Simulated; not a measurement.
TaRu: clamped-ion strain scan

The calculation used DFT PBEsol, scalar-relativistic, plane waves, PAW. Cutoff 420 eV, Γ-centred 20×20×18 k-points, Gaussian smearing of 0.15 eV. Spin–orbit coupling is left out, which can shift energies with elements as heavy as these. No spin polarisation. Energies are free energies at this smearing, counted from the undisturbed cell; pressure is positive in compression.

Reference structure (relaxed at this level; with this scan's settings it stands at 0.1 GPa; it needn't be the usual structure):

```xyz
2
Lattice="3.0235 0.0000 0.0000 0.0000 3.0235 0.0000 0.0000 0.0000 3.3872" Properties=species:S:1:pos:R:3 pbc="T T T"
Ta    1.5117    1.5117    1.6936
Ru    0.0000    0.0000    0.0000
```

The cell is strained by ε times the Voigt pattern (0, 0, 0, 1, 0, 0) (xx, yy, zz, yz, xz, xy; engineering shear) with fractional coordinates fixed. The cell is metallic on the mesh throughout.

```csv
ε,ΔE (meV/atom)
-0.0600,12.5
-0.0300,3.1
0.0000,0.0
0.0150,0.8
0.0450,6.9
```

(1) Predict the pressure (GPa) at each point.

Answers

(1)
```tsv
ε	pressure (GPa)
-0.0600	0.9
-0.0300	0.3
0.0000	0.1
0.0150	0.2
0.0450	0.6
```

Time and hardware: 5 of the runs behind this (PBEsol single point; inputs of 2 atoms) took 6 s to 2.4 min of wall time each (median 1.8 min), on 1 to 2 threads of Intel Xeon 6975P-C (Granite Rapids) or Intel Xeon at 2.5 GHz (Skylake/Cascade Lake). The hosts were shared, and the program was a development build.
